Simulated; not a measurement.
# NiF2, relaxed

Wanted: the geometry at rest of NiF2 (a database structure at a slightly changed volume), relaxing cell and atoms at 5 GPa, and its electronic structure there.

Computed, not measured: unnamed code, DFT, r2SCAN, with U_eff = 4.47 eV on Ni d, collinear spin, plane waves, PAW.

**1. The structure**

It takes space group P4_2/mnm (No. 136, tetragonal). Conventional cell: a = 4.603 Å, b = 4.603 Å, c = 3.052 Å, α = 90.00°, β = 90.00°, γ = 90.00°. Around F (site symmetry m2m) lie 3 Ni at 1.98 to 1.99 Å. Ni (site symmetry mmm) is surrounded by 6 F at 1.98 to 1.99 Å.

Its coordinates follow in the input file.

The first density is read from a saved solution for the starting cell.

**2. The relaxation**

Input file input.yaml:

```yaml
crystal:
  lattice:
    - [4.60267402, 0.0, 0.0]
    - [0.0, 4.60267402, 0.0]
    - [0.0, 0.0, 3.05241319]
  atoms:
    - { symbol: F, position: [0.30369, 0.30369, 0.0], spin: 0.0 }
    - { symbol: F, position: [0.19631, 0.80369, 0.5], spin: 0.0 }
    - { symbol: F, position: [0.69631, 0.69631, 0.0], spin: 0.0 }
    - { symbol: F, position: [0.80369, 0.19631, 0.5], spin: 0.0 }
    - { symbol: Ni, position: [0.0, 0.0, 0.0], spin: 2.0 }
    - { symbol: Ni, position: [0.5, 0.5, 0.5], spin: -2.0 }
kpoints:
  mp_grid: { grid: [5, 5, 8], shift: [0, 0, 0] }
magnetization:
  spin_polarized: true
scf:
  occupations: { method: fermi_dirac }
  lower_state_search: "off"
hamiltonian:
  pseudopotentials: { kind: paw }
  xc: r2scan
  hubbard:
    projectors: all-electron-ortho-atomic
    sites: [{ species: Ni, l: d, u_eff: 4.47 }]
basis:
  ecutwfc: 500
  fft_grid_basis: typed
relax:
  max_steps: 40
  cell: { p_target: 5.0 }
  f_tol: 0.03
output:
  forces: true
  stress: true
  eigenvalues: true
  bader: true
  populations: true
  elf: true
  write_potential: true
  volumetric_format: npy
  dos:
    e_range: [-12, 8]
    de: 0.05
    projected: { site_lists: { F: [F], Ni: [Ni] } }
  write_density: true
checkpoint:
  read: saved_state
```

On the command line:

```
$ dft run input.yaml --threads 2 --pin off --max-ram 4096MiB --backend cpu --events-out ev --progress --plain --runs-dir out
```

The log of the run, shortened:

```text
Warning: RAYON_NUM_THREADS=2 ignored (pool sized by the plan → 2); use --threads N
F: projections on atomic orbitals take those of the free atom [He] 2s2 2p5, of charge +0.00 (hamiltonian.pseudopotentials.projection_atoms); the dataset's partial waves leave at most 1.6e-8 of an orbital's norm unspanned inside its sphere
Ni: projections on atomic orbitals take those of the free atom [Ne] 3s2 3p6 3d8 4s2, of charge +0.00 (hamiltonian.pseudopotentials.projection_atoms); the dataset's partial waves leave at most 1.6e-6 of an orbital's norm unspanned inside its sphere
[...]
Pseudopotentials: kind: paw
Pseudopotential: F, paw, valence charge 7, recommended cutoff 500 eV (meta_gga), F.paw
Pseudopotential: Ni, paw, valence charge 18, recommended cutoff 500 eV (meta_gga), Ni.paw
Functional definition: r2SCAN
[...]
Crystal: 6 atoms, lattice volume = 64.664 Å³
Basis set: ecut = 500 eV, 1655 PW (Γ), exchange–correlation on 144×144×96 points (64 copies of the dense FFT grid, shifted against one another)
Bands: 41, of which v1, the nominal top of the filled ones, is band 32 counted from 1 (31 counted from 0)
Symmetry: 8 space group operations
Space group: Cmmm (ITA 65), of the structure as read, at distance tolerance 4.0e-5 Å
Magnetic group: BNS 136.498 (UNI 1158), of the structure as read, at distance tolerance 4.0e-5 Å
k-points: 45 of 200
[...]
Starting moments: Σ|m| = 4 μB on 2 of 6 sites; this step starts from the density that it was given
[...]
spin=Collinear: Resta preconditioning applied to the charge; magnetization (m = ρ↑ − ρ↓) channel mixes plain (no charge-response kernel on spin).
[...]
spin-set hold released at iteration 6 (site moments contracting): the magnetisation degrees of freedom join the quasi-Newton model from the next iteration; the mixer history was flushed
[...]
the search or the solves at the SCF's close seem to have found levels that the self-consistency loop had missed (the run counts 3). By its estimate they hold under 1e-12 electrons; where the run keeps them, the occupations were computed again with them
[...]
relax step   1: F+E_penalty+E_count = -14930.60638310 eV  Δ(F+E_penalty+E_count) = +0.000e0 eV  max|allowed force component| = 7.719e-2 eV/Å  Δτ_max = 0.0000 Å  P = +5.634 GPa  Ω = 64.664 Å³  (11 SCF iters, dr2 threshold 1.00e-7 eV, accepted)
[...]
relax step   2: F+E_penalty+E_count = -14930.61133202 eV  Δ(F+E_penalty+E_count) = -4.949e-3 eV  max|allowed force component| = 4.853e-2 eV/Å  Δτ_max = 0.0031 Å  P = +5.311 GPa  Ω = 64.789 Å³  energy of the carried Pulay correction = -2.042e-4 eV  (6 SCF iters, dr2 threshold 6.00e-7 eV, accepted)
[...]
spin=Collinear: Resta preconditioning applied to the charge; magnetization (m = ρ↑ − ρ↓) channel mixes plain (no charge-response kernel on spin).
[...]
SCF iter   6: F=-14930.614822 eV  HF=-14930.614822 eV  |F-HF|=1.00e-7  |Δ(HF+E_count)|=   5.73e-7  Δρ=1.60e-5 (↑1.60e-5 ↓1.60e-5)  dr2=1.06e-7  dr2_τ=4.90e-9  dr2_m=5.81e-8  M=-0.000 μB ∫|m|=3.902 μB  ethr=8.41e-10  ⟨swp⟩=9.1  Hψ=24583  notcnv=0
```

**3. The output, continued**

Output, continued:

```text
SCF 3 converged in 6 iterations: F = -14930.614822 eV  dr2 = 1.06e-7
relax step   3: F+E_penalty+E_count = -14930.61482197 eV  Δ(F+E_penalty+E_count) = -3.490e-3 eV  max|allowed force component| = 3.402e-3 eV/Å  Δτ_max = 0.0044 Å  P = +5.020 GPa  Ω = 64.883 Å³  energy of the carried Pulay correction = -3.561e-4 eV  (6 SCF iters, dr2 threshold 6.00e-7 eV, accepted)
Crystal: 6 atoms, lattice volume = 64.890 Å³
iter 1 solved again at ethr=7.08e-9 eV; its pass at ethr=3.10e-3 eV (dr2=4.53e-6 eV) is discarded
SCF iter   1: F=-14930.615062 eV  HF=-14930.615012 eV  |F-HF|=4.97e-5  |Δ(HF+E_count)|=         —  Δρ=1.20e-4 (↑1.19e-4 ↓1.20e-4)  dr2=6.17e-6  dr2_τ=1.36e-5  dr2_m=2.94e-6  M=0.000 μB ∫|m|=3.902 μB  β_m=0.30  ethr=7.08e-9  ⟨swp⟩=3.0  Hψ=18214  notcnv=0
preconditioner: auto → Resta (q_TF=auto, 2.722 Å⁻¹)  ε∞=4.1  [insulator: Δε(μ)=5.884 eV  Ē_g=18.000 eV  σ=0.100 eV  W_gap=1.00  n_scr=18 (ndim 8)  ℏωp=31.9 eV  f_vac=0.155  D(μ)=0.00/eV (n_scr^D=0)  ε∞_Penn≈4.1]
spin=Collinear: Resta preconditioning applied to the charge; magnetization (m = ρ↑ − ρ↓) channel mixes plain (no charge-response kernel on spin).
SCF iter   2: F=-14930.615065 eV  HF=-14930.615057 eV  |F-HF|=7.72e-6  |Δ(HF+E_count)|=   4.52e-5  Δρ=8.32e-5 (↑8.31e-5 ↓8.32e-5)  dr2=2.44e-6  dr2_τ=1.60e-7  dr2_m=1.51e-6  M=0.000 μB ∫|m|=3.902 μB  β_m=0.30  ethr=7.08e-9  ⟨swp⟩=2.0  Hψ=6570  notcnv=0  κ⁻¹=1.0e0(r=1)
SCF iter   3: F=-14930.615065 eV  HF=-14930.615063 eV  |F-HF|=2.31e-6  |Δ(HF+E_count)|=   5.85e-6  Δρ=4.47e-5 (↑4.47e-5 ↓4.47e-5)  dr2=8.04e-7  dr2_τ=5.20e-8  dr2_m=4.18e-7  M=0.000 μB ∫|m|=3.902 μB  β_m=0.30  ethr=3.82e-9  ⟨swp⟩=2.0  Hψ=6216  notcnv=0  κ⁻¹=5.6e-2(r=2)
SCF iter   4: F=-14930.615066 eV  HF=-14930.615066 eV  |F-HF|=2.85e-8  |Δ(HF+E_count)|=   2.48e-6  Δρ=6.62e-6 (↑6.62e-6 ↓6.62e-6)  dr2=4.31e-8  dr2_τ=1.23e-9  dr2_m=4.95e-9  M=0.000 μB ∫|m|=3.902 μB  β_m=0.30  ethr=1.26e-9  ⟨swp⟩=2.0  Hψ=6564  notcnv=0  κ⁻¹=1.9e-3(r=3)
SCF iter   5: F=-14930.615066 eV  HF=-14930.615066 eV  |F-HF|=1.53e-8  |Δ(HF+E_count)|=   2.06e-8  Δρ=4.43e-6 (↑4.43e-6 ↓4.43e-6)  dr2=1.49e-8  dr2_τ=6.15e-10  dr2_m=3.53e-9  M=0.000 μB ∫|m|=3.902 μB  ethr=5.83e-11  ⟨swp⟩=8.4  Hψ=21780  notcnv=0
SCF 4 converged in 5 iterations: F = -14930.615066 eV  dr2 = 1.49e-8
relax step   4: F+E_penalty+E_count = -14930.61506560 eV  Δ(F+E_penalty+E_count) = -2.436e-4 eV  max|allowed force component| = 2.807e-4 eV/Å  Δτ_max = 0.0001 Å  P = +4.984 GPa  Ω = 64.890 Å³  energy of the carried Pulay correction = -3.682e-4 eV  (5 SCF iters, dr2 threshold 3.73e-8 eV, accepted)
Initial wavefunctions: pseudopotential atomic-orbital guess (no wavefunctions were taken with the density)
iter 1 solved again at ethr=1.89e-7 eV; its pass at ethr=3.10e-3 eV (dr2=1.21e-4 eV) is discarded
SCF iter   1: F=-14930.615444 eV  HF=-14930.615323 eV  |F-HF|=1.21e-4  |Δ(HF+E_count)|=         —  Δρ=9.70e-5 (↑9.70e-5 ↓9.70e-5)  dr2=4.37e-7  dr2_τ=2.32e-8  dr2_m=4.54e-7  M=0.000 μB ∫|m|=3.902 μB  β_m=0.30  ethr=1.89e-7  ⟨swp⟩=3.1  Hψ=23933  notcnv=0
preconditioner: auto → Resta (q_TF=auto, 2.722 Å⁻¹)  ε∞=4.1  [insulator: Δε(μ)=5.885 eV  Ē_g=18.000 eV  σ=0.100 eV  W_gap=1.00  n_scr=18 (ndim 8)  ℏωp=31.9 eV  f_vac=0.155  D(μ)=0.00/eV (n_scr^D=0)  ε∞_Penn≈4.1]
spin=Collinear: Resta preconditioning applied to the charge; magnetization (m = ρ↑ − ρ↓) channel mixes plain (no charge-response kernel on spin).
SCF iter   2: F=-14930.615445 eV  HF=-14930.615424 eV  |F-HF|=2.09e-5  |Δ(HF+E_count)|=   1.01e-4  Δρ=6.83e-5 (↑6.83e-5 ↓6.83e-5)  dr2=2.32e-7  dr2_τ=2.00e-6  dr2_m=2.23e-7  M=0.000 μB ∫|m|=3.902 μB  β_m=0.30  ethr=6.82e-10  ⟨swp⟩=2.3  Hψ=6596  notcnv=0  κ⁻¹=1.0e0(r=1)
SCF iter   3: F=-14930.615445 eV  HF=-14930.615440 eV  |F-HF|=5.51e-6  |Δ(HF+E_count)|=   1.54e-5  Δρ=3.54e-5 (↑3.54e-5 ↓3.54e-5)  dr2=7.01e-8  dr2_τ=5.34e-7  dr2_m=5.84e-8  M=0.000 μB ∫|m|=3.902 μB  β_m=0.30  ethr=3.63e-10  ⟨swp⟩=2.0  Hψ=5075  notcnv=0  κ⁻¹=2.9e-1(r=2)
SCF iter   4: F=-14930.615445 eV  HF=-14930.615445 eV  |F-HF|=7.46e-10  |Δ(HF+E_count)|=   5.53e-6  Δρ=1.27e-6 (↑1.27e-6 ↓1.27e-6)  dr2=1.72e-9  dr2_τ=1.03e-10  dr2_m=1.36e-10  M=0.000 μB ∫|m|=3.902 μB  β_m=0.30  ethr=1.10e-10  ⟨swp⟩=2.0  Hψ=5832  notcnv=0  κ⁻¹=1.5e-3(r=3)
SCF iter   5: F=-14930.615445 eV  HF=-14930.615445 eV  |F-HF|=5.13e-10  |Δ(HF+E_count)|=  9.31e-10  Δρ=5.49e-7 (↑5.49e-7 ↓5.49e-7)  dr2=2.42e-10  dr2_τ=1.68e-11  dr2_m=5.37e-11  M=0.000 μB ∫|m|=3.902 μB  β_m=0.30  ethr=2.69e-12  ⟨swp⟩=2.0  Hψ=6538  notcnv=0  κ⁻¹=8.5e-5(r=4)
SCF iter   6: F=-14930.615445 eV  HF=-14930.615445 eV  |F-HF|=1.64e-10  |Δ(HF+E_count)|=  4.17e-10  Δρ=3.32e-7 (↑3.32e-7 ↓3.32e-7)  dr2=9.86e-11  dr2_τ=4.50e-12  dr2_m=2.14e-11  M=0.000 μB ∫|m|=3.902 μB  β_m=0.30  ethr=1.00e-12  ⟨swp⟩=5.9  Hψ=16300  notcnv=0  κ⁻¹=2.0e-5(r=5)
SCF iter   7: F=-14930.615445 eV  HF=-14930.615445 eV  |F-HF|=1.46e-11  |Δ(HF+E_count)|=  1.75e-10  Δρ=1.33e-7 (↑1.33e-7 ↓1.33e-7)  dr2=1.92e-11  dr2_τ=2.63e-12  dr2_m=2.78e-12  M=0.000 μB ∫|m|=3.902 μB  ethr=1.00e-12  ⟨swp⟩=5.6  Hψ=16196  notcnv=0
SCF 5 converged in 7 iterations: F = -14930.615445 eV  dr2 = 1.92e-11
relax step   5: F+E_penalty+E_count = -14930.61544532 eV  Δ(F+E_penalty+E_count) = -3.797e-4 eV  max|allowed force component| = 2.948e-4 eV/Å  Δτ_max = 0.0000 Å  P = +4.982 GPa  Ω = 64.890 Å³  stress off target by 2.44e-2 GPa  SCF on the basis re-selected at this cell (its energy is not comparable with the rows above)  (7 SCF iters)
basis re-selected at this cell: Δ(F+E_penalty+E_count) = -3.797e-4 eV, ΔP = -0.002 GPa vs the last step (what re-selecting the basis moved, of the pressure what is left beyond the Pulay correction that the steps carried, after the strain that the cell walked since its last selection, with what the two solves' SCF thresholds leave and, on support functions, any second-order correction that the steps lacked; it is no measure of the basis error at this ecutwfc). This SCF's stress stands 2.44e-2 GPa from its target on what of the cell is left free (relax.cell.stress_tol is 5.00e-2 GPa) and its largest allowed force component is 2.95e-4 eV/Å (relax.f_tol is 3.00e-2 eV/Å): within both
SCF converged after 7 iterations
Stability not checked: this state was not tested for a lower state beside it, because the mixer in use, unlike msr1, does not test its closes by its own steps (another_mixer; see scf.mixing.algorithm and scf.lower_state_search)
Magnetization: 0.0000 μB (32.0000 up, 32.0000 down)
Absolute magnetization: 3.9009 μB (∫|ρ↑−ρ↓|, with the PAW one-centre terms)
Spin contamination: 1.9898 ħ² per cell (⟨S²⟩ above its minimum at these occupations)
Per-site moments (μB) at R_I (Å): [(-0.024576929618731105, 0.8134271693925055), (0.024576938178208805, 0.8134271703097787), (-0.024576929618731064, 0.8134271693925055), (0.024576938178208642, 0.8134271703097787), (1.7634416847684424, 0.8134271693925055), (-1.7634416923269405, 0.8134271703097787)]
Free energy (F): -14930.615445 eV
Harris-Foulkes:  -14930.615445 eV  (|F-HF|=1.46e-11)
Internal energy: -14930.615445 eV  (E = F + TS)
E sigma→0 (E₀):  -14930.615445 eV
Fermi energy:    8.209646 eV
--- Per-component energies (eV) ---
  E_band       = -1146.225530
  E_kinetic    = 1378.221534
  E_local      = -11200.133951  (includes V_loc(G=0)·N_el)
  E_nonlocal   = 1590.755382
  E_hartree    = 4581.301214
  E_xc         = -467.878593
  E_vxc        = -685.981926  (∫ρ·V_xc dr)
  E_hubbard    = 0.772029  (on-site DFT+U / exact-exchange correction)
  E_vhub       = -34.948122  (the Hubbard potential's part of the band-sum identity)
  E_paw        = -4108.119533  (= ΣΔE_a)
  E_vpaw       = -1405.508715  (= ΣTr[D̂ρ^β])
  E_aug_tail   = 0.005037  (compensation charges beyond the density's cutoff)
  E_vtau       = 48.762399  (kinetic-family band-sum trace: ∫τ·v_τ [+ j·A + Jᵃ·Aᵃ] dr)
  E_ewald      = -6704.812861
  E_core_change = -0.725703  (= ΣΔE_core)
  E_smearing   = -0.000000  (= −TS)
  E_closure    = -0.000000  (closes the sum)
  Σ components = -14930.615445   (vs F -14930.615445, Δ=0.00e0)
--- Forces (eV/Å), atoms counted from 1 ---
  atom   1  F     -0.00029226    -0.00029226     0.00000000
  atom   2  F      0.00029478    -0.00029478     0.00000000
  atom   3  F      0.00029226     0.00029226     0.00000000
  atom   4  F     -0.00029478     0.00029478     0.00000000
  atom   5  Ni     0.00000000     0.00000000     0.00000000
  atom   6  Ni     0.00000000     0.00000000     0.00000000
  max |Σ_I F_I| component: 0.00e0 eV/Å
--- Stress (GPa, compression-positive) ---
        4.985283      -0.000008       0.000000
       -0.000008       4.985283       0.000000
        0.000000       0.000000       4.975606
  P = ⅓ Tr σ = 4.9821 GPa (49.821 kbar)
--- Band table (eV; the first three rows and the last of 90) ---
  k-point 0 ↑: bands = ["-101.4572", "-98.0299", "-60.4151", "-60.3232", "-60.3022", "-57.1036", "-57.0952", "-57.0690", "-17.9992", "-17.1900", "-17.1625", "-17.1313", "-1.1229", "-0.5057", "-0.4535", "0.3206", "1.7442", "1.7661", "1.7756", "1.9401", "2.4474", "2.9924", "3.1719", "3.1986", "3.2731", "3.3360", "3.6114", "3.6291", "4.0015", "4.7595", "4.7983", "5.1955", "11.0806", "11.7333", "11.8341", "16.8178", "16.9327", "18.1971", "20.1621", "21.0565", "21.9699"]
  k-point 1 ↑: bands = ["-101.4571", "-98.0298", "-60.4166", "-60.3231", "-60.3020", "-57.1054", "-57.0950", "-57.0689", "-17.9419", "-17.1958", "-17.1652", "-17.1210", "-1.0093", "-0.4256", "-0.4240", "0.4400", "1.4093", "1.5671", "1.9005", "2.0328", "2.3487", "2.8697", "2.9976", "3.0117", "3.1049", "3.3384", "3.7712", "3.9147", "3.9812", "4.7120", "4.7438", "5.0035", "11.5637", "11.7419", "11.7573", "17.2786", "17.4128", "18.2979", "20.2290", "21.1461", "21.6109"]
  k-point 2 ↑: bands = ["-101.4569", "-98.0296", "-60.4202", "-60.3229", "-60.3016", "-57.1099", "-57.0944", "-57.0686", "-17.7878", "-17.2092", "-17.1865", "-17.0962", "-0.7871", "-0.2970", "-0.1561", "0.7818", "1.0395", "1.0882", "1.7488", "2.1502", "2.1712", "2.2222", "2.7394", "2.9235", "3.1683", "3.3762", "3.7495", "3.9935", "4.2669", "4.5674", "4.5848", "4.6638", "11.6078", "11.6531", "12.9288", "18.3865", "18.4295", "18.5704", "20.4492", "20.6845", "21.1670"]
  k-point 44 ↓: bands = ["-101.4567", "-98.0294", "-60.4252", "-60.3226", "-60.3009", "-57.1161", "-57.0936", "-57.0682", "-17.3566", "-17.3177", "-17.2667", "-17.1212", "-0.3380", "-0.1986", "-0.0346", "0.2921", "0.3089", "0.3198", "1.9368", "1.9789", "2.1468", "2.6584", "2.7798", "2.8723", "3.2322", "3.6412", "3.8667", "3.9653", "4.0180", "4.2679", "4.5595", "4.6624", "11.5350", "11.7402", "16.9091", "17.0306", "17.9551", "18.5930", "19.5980", "19.7666", "20.3616"]
Occupation matrices written to <dir>
--- Relaxed structure (4 steps of the walk, 4 accepted, 1 SCFs on fresh bases) ---
  F+E_penalty+E_count = -14930.61544532 eV   max|allowed force component| = 2.948e-4 eV/Å   (the final SCF, on the basis selected at the relaxed cell)
  cell:  # Å, volume = 64.8901 Å³
    - [4.608412430440633, 2.0581232471636806e-7, 0.0]
    - [2.0581232471636806e-7, 4.608412430440633, 0.0]
    - [0.0, 0.0, 3.0554534636136657]
  atoms:
    - { symbol: F, position: [0.302571741372109, 0.302571741372109, 0.0] }
    - { symbol: F, position: [0.19742823126090023, 0.8025717687390999, 0.5] }
    - { symbol: F, position: [0.697428258627891, 0.697428258627891, 0.0] }
    - { symbol: F, position: [0.8025717687390999, 0.19742823126090023, 0.5] }
    - { symbol: Ni, position: [-1.5703946123120682e-20, -4.66210900530144e-20, 0.0] }
    - { symbol: Ni, position: [0.5, 0.5, 0.5] }
--- Löwdin populations: 6 sites ---
  site symbol       q [e]    m [muB]
     0      F      7.6712    -0.0307
     1      F      7.6712     0.0307
     2      F      7.6712    -0.0307
     3      F      7.6712     0.0307
     4     Ni     16.5648     1.7978
     5     Ni     16.5648    -1.7978
  spilling = 0.002901 (of n_electrons = 64.000000)
--- Bader charges: 6 sites ---
  site symbol  charge [e]  shift [e]    m [muB]
     0      F     -0.7635     0.0035    -0.0272
     1      F     -0.7635     0.0035     0.0272
     2      F     -0.7635     0.0035    -0.0272
     3      F     -0.7635     0.0035     0.0272
     4     Ni      1.5269     0.0071     1.8200
     5     Ni      1.5269     0.0071    -1.8200
  estimated error of the sums over rays = 2.0e-4 e
```

It took 1.9 min on 2 threads of an Arm CPU, shared host; peak memory 0.75 GiB.

Step by step:

```tsv
step	energy from step 1 (eV/cell)	largest force component (eV/Å)	pressure (GPa)	volume (Å³)
1	0.0000	0.0772	5.63	64.66
2	-0.0049	0.0485	5.31	64.79
3	-0.0084	0.0034	5.02	64.88
4	-0.0087	0.0003	4.98	64.89
5	-0.0091	0.0003	4.98	64.89
```

Step 1 is the start. Step 5 repeats the geometry before on a plane-wave basis chosen anew for that cell, so the energy can jump there without any move; the table keeps such jumps.

| input's cell | before | after | change |
| --- | --- | --- | --- |
| a (Å) | 4.603 | 4.608 | +0.1 % |
| b (Å) | 4.603 | 4.608 | +0.1 % |
| c (Å) | 3.052 | 3.055 | +0.1 % |
| volume (Å³/atom) | 10.78 | 10.82 | +0.3 % |

The largest move, 0.01 Å, apart from the change of the cell, is shared by several atoms, F3 among them.

At a target of 5 GPa the walk lowers the enthalpy E + PV, so the energy alone may rise.

**4. Total and projected density of states**

Counts of states in windows (eV from the Fermi level; tetrahedra), total and projected:

```tsv
from	to	total	up	down	F p	Ni d
-10.0	-9.0	0.41	0.20	0.20	0.22	0.16
-9.0	-8.0	5.38	2.69	2.69	2.85	2.30
-8.0	-7.0	4.64	2.32	2.32	3.11	1.37
-7.0	-6.0	6.95	3.47	3.47	4.94	1.85
-6.0	-5.0	7.53	3.77	3.77	3.94	3.51
-5.0	-4.0	8.72	4.36	4.36	4.70	3.93
-4.0	-3.0	6.40	3.20	3.20	3.18	3.15
-3.0	-2.0	0.00	0.00	0.00	0.00	0.00
-2.0	-1.0	0.00	0.00	0.00	0.00	0.00
-1.0	0.0	0.00	0.00	0.00	0.00	0.00
0.0	1.0	0.00	0.00	0.00	0.00	0.00
1.0	2.0	0.00	0.00	0.00	0.00	0.00
2.0	3.0	0.00	0.00	0.00	0.00	0.00
3.0	4.0	4.08	2.04	2.04	0.32	3.51
4.0	5.0	0.28	0.14	0.14	0.03	0.04
5.0	6.0	0.49	0.25	0.25	0.05	0.02
6.0	7.0	0.64	0.32	0.32	0.07	0.01
```

On the mesh the valence top lies at -3.01 eV and the conduction bottom at 2.87 eV on this scale.

**5. Who holds the electrons, and the spin**

By element, from the tables in the log (a charge is positive for electrons lost): Löwdin charges also hold the electrons that the projection spills.

```tsv
element	atoms	Bader charge (e)	Bader volume (Å³)	Löwdin charge (e)	Bader moment, size (μB)
F	4	-0.76	12.0	-0.67	0.03
Ni	2	+1.53	8.5	+1.44	1.82
```

The Löwdin projection spills 0.3 % of the electrons and depends on the orbitals chosen; where it disagrees with Bader's partition, neither is an observable.

Eigenvalues of the corrected shells' occupation matrices:

```tsv
atom	shell	spin	eigenvalues
Ni5	d	up	1.00 1.00 1.00 1.00 1.00
Ni5	d	down	0.09 0.09 1.00 1.00 1.00
Ni6	d	up	0.09 0.09 1.00 1.00 1.00
Ni6	d	down	1.00 1.00 1.00 1.00 1.00
```

The main site moments: Ni5 up, Ni6 down.

(Part 1 of 2 ends here.)
